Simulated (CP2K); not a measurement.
The system is FePt (Tetraferroplatinum).

```xyz
2
Lattice="2.7235 0.0000 0.0000 0.0000 2.7235 0.0000 0.0000 0.0000 3.7200" Properties=species:S:1:pos:R:3 pbc="T T T"
Pt    1.3618    1.3618    1.8600
Fe    0.0000    0.0000    0.0000
```

Base run:

| Quantity | Value |
| --- | --- |
| Program | CP2K 2026.2 |
| Functional | rev-vdW-DF2 |
| Potentials or basis | GTH_POTENTIALS Pt GTH-PBE-q18; POTENTIAL_UZH Fe GTH-PBE-q16; TZVP-MOLOPT-SR-GTH, TZVP-MOLOPT-PBE-GTH basis |
| Density cutoff | 9524 eV |
| k mesh | 10 × 10 × 7 |
| Occupations | fermi-dirac, width 0.05 eV |
| Spin | collinear spin, ferromagnetic start |
| Starting moments | [0.0, 3.0] μB |

Its results: pressure 0.5 GPa; site moments Pt +0.22; Fe +3.11 μB.

Task: After a change of settings the same cell gave: pressure -4.3 GPa; site moments Pt +0.22; Fe +3.16 μB. Which change was it?
A. functional from rev-vdW-DF2 to LDA
B. functional from rev-vdW-DF2 to PBE
C. functional from rev-vdW-DF2 to PBEsol
D. functional from rev-vdW-DF2 to MS2

Result: C.

Caveats: the potentials were made for another functional, which shifts forces and pressure; the basis of atomic orbitals isn't converged, which shifts pressures, moduli and gaps.

Time and hardware: 7 timed runs behind this (inputs of 2 atoms) needed 2.3 to 12 min of wall time each (median 2.6 min), on one thread of Arm Neoverse V2. For example: PBE single point, 2.3 min; LDA single point, 2.5 min; vdW-DF2 single point, 2.6 min; MS2 single point, 12 min. The times give a sense of scale, and aren't a controlled comparison. The hosts were shared with other jobs.
